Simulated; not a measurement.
# GeSe (Fm-3m): a series of runs

One crystal, GeSe, is run at these levels: LDA; tasks: phonons, elastic constants.

All numbers are computed with an electronic-structure code; they aren't measurements. Logs are shortened: lines on timing, memory, paths and dates and some standing lists are left out, and cuts for length are marked.

### Step 1. The structure

The structure is cubic, space group Fm-3m (No. 225). Conventional cell: a = 5.617 Å, b = 5.617 Å, c = 5.617 Å, α = 90.00°, β = 90.00°, γ = 90.00°. Se (site symmetry m-3m) is surrounded by 6 Ge at 2.81 Å. Ge (site symmetry m-3m) has 6 Se at 2.81 Å as nearest neighbours.

Measurements of this composition are mostly on another form, of space group No. 62.

### Step 2. Phonons, LDA

input.yaml reads:

```yaml
crystal:
  lattice:
    - [0.0, 2.8084536552, 2.8084536552]
    - [2.8084536552, 0.0, 2.8084536552]
    - [2.8084536552, 2.8084536552, 0.0]
  atoms:
    - { symbol: Se, position: [0.5, 0.5, 0.5] }
    - { symbol: Ge, position: [0.0, 0.0, 0.0] }
hamiltonian:
  xc: lda
  pseudopotentials: { kind: paw }
kpoints:
  mp_grid: { grid: [6, 6, 6] }
scf:
  occupations: { method: fermi_dirac, width: 0.05 }
phonons:
  method: dfpt
```

Potentials or basis: built-in PAW.

Launch:

```bash
$ dft run input.yaml --threads 2 --pin off --max-ram 5632MiB --backend cpu --events-out ev --progress --plain --runs-dir out
```

The log of the run:

```text
Warning: RAYON_NUM_THREADS=2 ignored (pool sized by the plan → 2); use --threads N
Engine: dft, x86_64-unknown-linux-gnu
Pseudopotentials: kind: paw
Pseudopotential: Se, paw, valence charge 16, recommended cutoff 420 eV (normal), Se.paw
Pseudopotential: Ge, paw, valence charge 14, recommended cutoff 420 eV (normal), Ge.paw
Functional definition: SPW92
  exchange = slater_x
  correlation = pw_c
Crystal: 2 atoms, lattice volume = 44.303 Å³
Basis set: ecut = 420 eV, 893 PW (Γ), exchange–correlation on 54×54×54 points (8 copies of the dense FFT grid, shifted against one another)
Bands: 19, of which v1, the nominal top of the filled ones, is band 15 counted from 1 (14 counted from 0)
Symmetry: 48 space group operations
k-points: 30 of 216 (irreducible under 8 space group operations, time reversal used)
Non-local potential: Se, projectors of the file, l = 0: 2, l = 1: 2, l = 2: 3, l = 3: 1
Non-local potential: Ge, projectors of the file, l = 0: 2, l = 1: 2, l = 2: 3, l = 3: 1
PAW form: soft (Blöchl's): semilocal exchange-correlation on the pseudo side does not see the compensation charge
PAW frozen core: Se, regenerated for the run's functional, and the local potential with it (the file was generated under x = pbe(κ = 0.804, μ = 0.2195149727645171), c = pbe(β = 0.06672455060314922))
PAW frozen core: Ge, regenerated for the run's functional, and the local potential with it (the file was generated under x = pbe(κ = 0.804, μ = 0.2195149727645171), c = pbe(β = 0.06672455060314922))
PAW one-centre angular grid: Se, 590 points (default); XC on 64 Gauss nodes
PAW one-centre angular grid: Ge, 590 points (default); XC on 64 Gauss nodes
Initial density: superposition of atomic densities (neutral atoms: chi_scale 0, normalization atom), corrected by the library's trained network
Initial wavefunctions: pseudopotential atomic-orbital guess
Functional: x = slater, c = lda
SCF iter   1: F=—  HF=-9599.434773 eV  |F-HF|=—  |Δ(HF+E_count)|=         —  Δρ=4.58e-3  dr2=4.18e-3  ethr=1.77e-3  ⟨swp⟩=5.5  Hψ=2564  notcnv=0
preconditioner: auto → none  [insulator: Δε(μ)=0.149 eV  Ē_g=10.105 eV  σ=0.050 eV  W_gap=0.63  n_scr=14 (ndim 8)  ℏωp=17.6 eV  f_vac=0.007  D(μ)=0.22/eV (n_scr^D=0)  ε∞_Penn≈4.0]
SCF iter   2: F=—  HF=-9599.432538 eV  |F-HF|=—  |Δ(HF+E_count)|=   2.23e-3  Δρ=1.97e-3  dr2=6.81e-4  ethr=1.39e-5  ⟨swp⟩=2.2  Hψ=1102  notcnv=0
SCF iter   3: F=—  HF=-9599.432312 eV  |F-HF|=—  |Δ(HF+E_count)|=   2.26e-4  Δρ=2.46e-4  dr2=2.19e-5  ethr=2.27e-6  ⟨swp⟩=2.0  Hψ=885  notcnv=0
SCF iter   4: F=—  HF=-9599.432296 eV  |F-HF|=—  |Δ(HF+E_count)|=   1.58e-5  Δρ=1.03e-4  dr2=4.64e-6  ethr=7.30e-8  ⟨swp⟩=2.0  Hψ=1021  notcnv=0
SCF iter   5: F=—  HF=-9599.432297 eV  |F-HF|=—  |Δ(HF+E_count)|=   1.26e-6  Δρ=2.97e-5  dr2=6.41e-7  ethr=1.55e-8  ⟨swp⟩=2.0  Hψ=720  notcnv=0
SCF iter   6: F=—  HF=-9599.432295 eV  |F-HF|=—  |Δ(HF+E_count)|=   2.03e-6  Δρ=1.23e-5  dr2=4.50e-8  ethr=2.14e-9  ⟨swp⟩=2.0  Hψ=1014  notcnv=0
SCF iter   7: F=—  HF=-9599.432295 eV  |F-HF|=—  |Δ(HF+E_count)|=   6.39e-8  Δρ=1.39e-6  dr2=6.40e-10  ethr=1.50e-10  ⟨swp⟩=2.0  Hψ=1021  notcnv=0
SCF iter   8: F=—  HF=-9599.432295 eV  |F-HF|=—  |Δ(HF+E_count)|=  6.91e-11  Δρ=2.12e-7  dr2=1.15e-11  ethr=2.13e-12  ⟨swp⟩=2.0  Hψ=857  notcnv=0
SCF iter   9: F=-9599.432295 eV  HF=-9599.432295 eV  |F-HF|=1.82e-12  |Δ(HF+E_count)|=  1.82e-12  Δρ=1.71e-8  dr2=1.23e-13  ethr=1.00e-12  ⟨swp⟩=4.9  Hψ=2126  notcnv=0
SCF 1 converged in 9 iterations: F = -9599.432295 eV  dr2 = 1.23e-13
DFPT response loops at Γ: preconditioner auto → Kerker (q_TF=auto, 2.557 Å⁻¹) (partly filled bands, converged f_vac=0.007); β = 1.00, the filter's whole step (`scf.mixing.beta` (0.50) is not read by the response loops under this deck's `scf.mixing.preconditioner`; to damp them name `kerker` or `kerker_dos`, under which they read `scf.mixing.beta`, and type it under 1.00, their step now; both keys bind the ground state too); Broyden in place of MSR1
SCF converged after 9 iterations
Free energy (F): -9599.432295 eV
Harris-Foulkes:  -9599.432295 eV  (|F-HF|=1.82e-12)
Internal energy: -9599.430602 eV  (E = F + TS)
E sigma→0 (E₀):  -9599.431449 eV
Entropy (-TS):   -0.001693 eV (-0.847 meV/atom)
Fermi energy:    9.376749 eV
--- Per-component energies (eV) ---
  E_band       = -516.325069
  E_kinetic    = 228.302462
  E_local      = -4556.053907  (includes V_loc(G=0)·N_el)
  E_nonlocal   = -172.563098
  E_hartree    = 2120.165058
  E_xc         = -178.631439
  E_vxc        = -163.199841  (∫ρ·V_xc dr)
  E_paw        = -3762.619561  (= ΣΔE_a)
  E_vpaw       = -93.140546  (= ΣTr[D̂ρ^β])
  E_aug_tail   = -0.000232  (compensation charges beyond the density's cutoff)
  E_ewald      = -3282.155575
  E_core_change = 4.125688  (= ΣΔE_core)
  E_smearing   = -0.001693  (= −TS)
  E_closure    = -0.000000  (closes the sum)
  Σ components = -9599.432295   (vs F -9599.432295, Δ=0.00e0)
--- Band table (eV; the first three rows and the last of 30) ---
  k-point 0: bands = ["-38.8572", "-38.8572", "-38.8551", "-38.8551", "-38.8551", "-15.8760", "-15.8760", "-15.8721", "-15.8721", "-15.8721", "-5.5855", "3.7257", "7.0576", "7.0576", "7.0576", "13.3629", "13.3629", "13.3629", "15.3613"]
  k-point 1: bands = ["-38.8572", "-38.8572", "-38.8550", "-38.8550", "-38.8550", "-15.8765", "-15.8765", "-15.8718", "-15.8710", "-15.8710", "-5.3155", "2.5818", "7.0788", "7.0788", "7.7469", "12.1581", "12.1581", "12.1795", "15.4141"]
  k-point 2: bands = ["-38.8572", "-38.8572", "-38.8550", "-38.8549", "-38.8549", "-15.8780", "-15.8780", "-15.8713", "-15.8687", "-15.8687", "-4.6199", "0.7381", "7.1941", "7.1941", "8.5784", "10.5538", "10.6100", "10.6100", "16.6625"]
  k-point 29: bands = ["-38.8573", "-38.8570", "-38.8550", "-38.8548", "-38.8546", "-15.8840", "-15.8748", "-15.8723", "-15.8675", "-15.8651", "-3.7270", "1.1264", "3.3826", "4.4435", "7.2477", "11.8082", "13.6728", "15.4709", "15.5658"]
--- Phonons (Γ-DFPT): 2 representative perturbations + reference, on 30 of 216 k-points (Σ response iterations 6) ---
  k mesh reduced under 8 symmetry operations, with k and −k counted as one. Each operation leaves every solved perturbation unchanged. A smaller set is not used because it would not reduce the number of displacements times k-points to solve
  ASR residual: 5.769e-6 → 0.000e0 eV/Å²; symmetrization residual: 2.726e-6 eV/Å²
  ASR residual per site (eV/Å²): 5.77e-6 4.37e-6
  Γ frequencies (cm⁻¹): -122.33 -122.33 -122.33 0.00 0.00 0.00
  non-analytic LO–TO correction: not included (Born effective charges unavailable; polar crystals: no LO–TO splitting at Γ)
```

Wall time 3.2 s (2 threads of Intel Xeon Platinum 8488C (Sapphire Rapids), shared host); peak memory 0.48 GiB.

What came out:

* Free energy: -9599.4323 eV
* Band gap on the k mesh: 0.16 eV, direct
* Highest phonon frequency at Γ, LO-TO splitting left out: 0 cm⁻¹
* Most unstable mode: 122i cm⁻¹

Phonon frequencies in cm⁻¹ (negative: imaginary):
| q point | frequencies |
| --- | --- |
| (0.000, 0.000, 0.000) | -122 -122 -122 0 0 0 |

Caveat: some modes are imaginary; the PAW data sets come from PBE, with cores solved anew for the run's functional, which leaves a small shift of forces and pressure. A k mesh can miss the band edges.

### Step 3. Elastic constants, LDA

input.yaml, as its differences from that of step 2:

```diff
@@ -15,3 +15,7 @@
   occupations: { method: fermi_dirac, width: 0.05 }
-phonons:
-  method: dfpt
+output:
+  forces: true
+  stress: true
+elastic:
+  mode: relaxed_ion
+  stencil: two_point
```

Potentials or basis: built-in PAW.

Launch:

```bash
$ dft run input.yaml --threads 2 --pin off --max-ram 5632MiB --backend cpu --events-out ev --progress --plain --runs-dir out
```

Run time: 3.3 s. Hardware: 2 threads of Intel Xeon Platinum 8488C (Sapphire Rapids), shared host; peak memory 0.42 GiB.

Results (log left out):

```
Free energy                     : -9599.4323 eV
Pressure                        : -3.6 GPa
Band gap on the k mesh          : 0.16 eV, direct
Elastic constants C11, C12, C44 : 148, 9, 22 GPa
Voigt bulk modulus              : 55 GPa
```

Levels at points of the mesh, in eV from the valence-band top:
```csv
k point,band 13,band 14,band 15,band 16,band 17,band 18
"(0.00, 0.00, 0.00)",-2.24,-2.24,-2.24,4.07,4.07,4.07
"(0.00, 0.00, -0.50)",-1.99,-1.99,0.00,0.16,0.66,0.66
"(0.00, -0.50, -0.50)",-6.33,-4.10,-4.10,2.84,5.60,5.60
```

Elastic tensor in Voigt notation (GPa, in the Cartesian axes of the cell as first typed):
```
148   9   9   0   0   0
  9 148   9   0   0   0
  9   9 148   0   0   0
  0   0   0  22   0   0
  0   0   0   0  22   0
  0   0   0   0   0  22
```

Caveat: the cell is more than 3 GPa from zero pressure, which shifts response properties; the PAW data sets come from PBE, with cores solved anew for the run's functional, which leaves a small shift of forces and pressure. A k mesh can miss the band edges.
